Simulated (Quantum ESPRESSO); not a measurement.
Input of a Quantum ESPRESSO 7.5 run:

pw.in

```
&CONTROL
  calculation = 'scf'
  prefix = 'pwscf'
  outdir = './tmp'
  pseudo_dir = './pseudo'
  tprnfor = .true.
  tstress = .true.
  disk_io = 'low'
/
&SYSTEM
  ibrav = 0
  celldm(1) = 8
  nat = 4
  ntyp = 2
  ecutwfc = 45
  ecutrho = 360
  nbnd = 24
  occupations = 'smearing'
  smearing = 'fd'
  degauss = 0.00367493
/
&ELECTRONS
  conv_thr = 8d-10
  electron_maxstep = 120
  mixing_beta = 0.5
/
ATOMIC_SPECIES
La   138.9055 la_pbesol_v1.uspp.F.UPF
N     14.0070 n_pbesol_v1.2.uspp.F.UPF
CELL_PARAMETERS alat
  1.0531644475940   0.0000000000000   0.0000000000000
  0.0000000000000   1.0531644475940   0.0000000000000
  0.0000000000000   0.0000000000000   0.8872521630302
ATOMIC_POSITIONS crystal
La     0.0000000000    0.5000000000    0.7385100000
La     0.5000000000    0.0000000000    0.2614900000
N      0.0000000000    0.0000000000    0.0000000000
N      0.5000000000    0.5000000000    0.0000000000
K_POINTS automatic
6 6 6 1 1 1
```

Contents of gamma.in:

```
&CONTROL
  calculation = 'bands'
  prefix = 'pwscf'
  outdir = './tmp'
  pseudo_dir = './pseudo'
  disk_io = 'low'
  verbosity = 'high'
/
&SYSTEM
  ibrav = 0
  celldm(1) = 8
  nat = 4
  ntyp = 2
  ecutwfc = 45
  ecutrho = 360
  nbnd = 24
  occupations = 'smearing'
  smearing = 'fd'
  degauss = 0.00367493
/
&ELECTRONS
  conv_thr = 1d-08
  electron_maxstep = 120
  mixing_beta = 0.5
  diago_full_acc = .true.
  startingwfc = 'random'
/
ATOMIC_SPECIES
La   138.9055 la_pbesol_v1.uspp.F.UPF
N     14.0070 n_pbesol_v1.2.uspp.F.UPF
CELL_PARAMETERS alat
  1.0531644475940   0.0000000000000   0.0000000000000
  0.0000000000000   1.0531644475940   0.0000000000000
  0.0000000000000   0.0000000000000   0.8872521630302
ATOMIC_POSITIONS crystal
La     0.0000000000    0.5000000000    0.7385100000
La     0.5000000000    0.0000000000    0.2614900000
N      0.0000000000    0.0000000000    0.0000000000
N      0.5000000000    0.5000000000    0.0000000000
K_POINTS crystal
1
0.0 0.0 0.0 1
```

scf2.in

```
&CONTROL
  calculation = 'scf'
  prefix = 'pwscf'
  outdir = './tmp'
  pseudo_dir = './pseudo'
  tprnfor = .true.
  tstress = .true.
  disk_io = 'low'
/
&SYSTEM
  ibrav = 0
  celldm(1) = 8
  nat = 4
  ntyp = 2
  ecutwfc = 45
  ecutrho = 360
  nbnd = 24
  occupations = 'fixed'
/
&ELECTRONS
  conv_thr = 1d-13
  electron_maxstep = 120
  mixing_beta = 0.5
  startingpot = 'file'
/
ATOMIC_SPECIES
La   138.9055 la_pbesol_v1.uspp.F.UPF
N     14.0070 n_pbesol_v1.2.uspp.F.UPF
CELL_PARAMETERS alat
  1.0531644475940   0.0000000000000   0.0000000000000
  0.0000000000000   1.0531644475940   0.0000000000000
  0.0000000000000   0.0000000000000   0.8872521630302
ATOMIC_POSITIONS crystal
La     0.0000000000    0.5000000000    0.7385100000
La     0.5000000000    0.0000000000    0.2614900000
N      0.0000000000    0.0000000000    0.0000000000
N      0.5000000000    0.5000000000    0.0000000000
K_POINTS automatic
6 6 6 1 1 1
```

ph.in

```
dielectric of LaN
&INPUTPH
  prefix = 'pwscf'
  outdir = './tmp'
  tr2_ph = 1d-18
  fildyn = 'dyn'
  niter_ph = 90
  alpha_mix(1) = 0.7
  epsil = .true.
  trans = .false.
  zeu = .true.
/
0.0000000000 0.0000000000 0.0000000000
```

Potentials or basis: GBRV 1.5 PBEsol.

Command:

```bash
$ OMP_NUM_THREADS=1 pw.x -in pw.in > pw.out
$ OMP_NUM_THREADS=1 pw.x -in gamma.in > gamma.out
$ OMP_NUM_THREADS=1 pw.x -in scf2.in > scf2.out
$ OMP_NUM_THREADS=1 ph.x -in ph.in > ph.out
```

Problem. Estimate the electronic dielectric tensor (diagonal).

Solution. 10.69, 10.69, 7.53.

Problem. Predict the Born charges (mean of the diagonal).

Solution. La +4.01; N -4.00 e.

Problem. Estimate the largest force.

Solution. 0.135 eV/Å.

Problem. Predict the pressure.

Solution. -3.8 GPa.

Forces in eV/Å, atoms in the order of the input:
```
La   0.000  0.000  0.135
La   0.000  0.000 -0.135
N    0.000  0.000  0.000
N    0.000  0.000  0.000
```

Caveat: the cell is more than 3 GPa from zero pressure, which shifts response properties. Spin-orbit coupling is left out, which matters for the levels of La.

Time and hardware: the Quantum ESPRESSO run behind this (4 atoms in its input) needed 16 min of wall time on one thread of Intel Xeon at 2.5 GHz (Skylake/Cascade Lake). The host was shared with other jobs.
